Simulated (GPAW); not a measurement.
WSeS:

```xyz
6
Lattice="3.2481 0.0000 0.0000 -1.6241 2.8129 0.0000 0.0000 0.0000 13.4588" Properties=species:S:1:pos:R:3 pbc="T T T"
W     1.6241    0.9376   10.0019
W     0.0000    1.8753    3.4568
Se    1.6241    0.9376    1.7594
Se    0.0000    1.8753   11.6994
S     0.0000    1.8753    8.4758
S     1.6241    0.9376    4.9829
```

The cell comes from a database or a generator and needn't be the stable form of this composition.

Base run:

```yaml
Program: GPAW 26.7.0
Functional: PBEsol
Potentials_or_basis: PAW data sets generated in the run's folder for this functional
Cutoff: 600 eV
Basis: pw
k_mesh: 7 × 7 × 2
Occupations: fermi-dirac, width 0.05 eV
Spin: no spin polarisation
Hubbard_terms: W d U = 1 eV
```

Its results: band gap on the k mesh 1.18 eV, indirect (least direct gap 2.12 eV); pressure -2.4 GPa; largest force 0.070 eV/Å.

After a change of settings the same cell gave: band gap on the k mesh 1.23 eV, indirect (least direct gap 2.07 eV); pressure -1.7 GPa; largest force 0.052 eV/Å. Which change was it?
A. k mesh from 7 × 7 × 2 to 9 × 9 × 2; hubbard terms from W d U = 1 eV to none
B. hubbard terms from W d U = 1 eV to W d U = 3 eV
C. hubbard terms from W d U = 1 eV to none

B.

Caveats: spin-orbit coupling is left out, which moves the levels of the heavy elements; the mesh misses the band edges, which the band path finds closer together; this functional lacks dispersion, which binds the layers, so the pressure and a relaxed spacing across them are unreliable.

Not every run made on this cell is shown here.

Wall-clock times with 6 atoms in the input: PBEsol single point, 80 s on one thread of Arm Neoverse V2; PBEsol+U band structure (5 runs), 4.7 to 5.2 min each on one thread of Intel Xeon Platinum 8259CL (Skylake/Cascade Lake); PBEsol band structure, 4.8 min on one thread of Intel Xeon Platinum 8259CL (Skylake/Cascade Lake). Each time covers all that its run computed. The hosts were shared with other jobs.
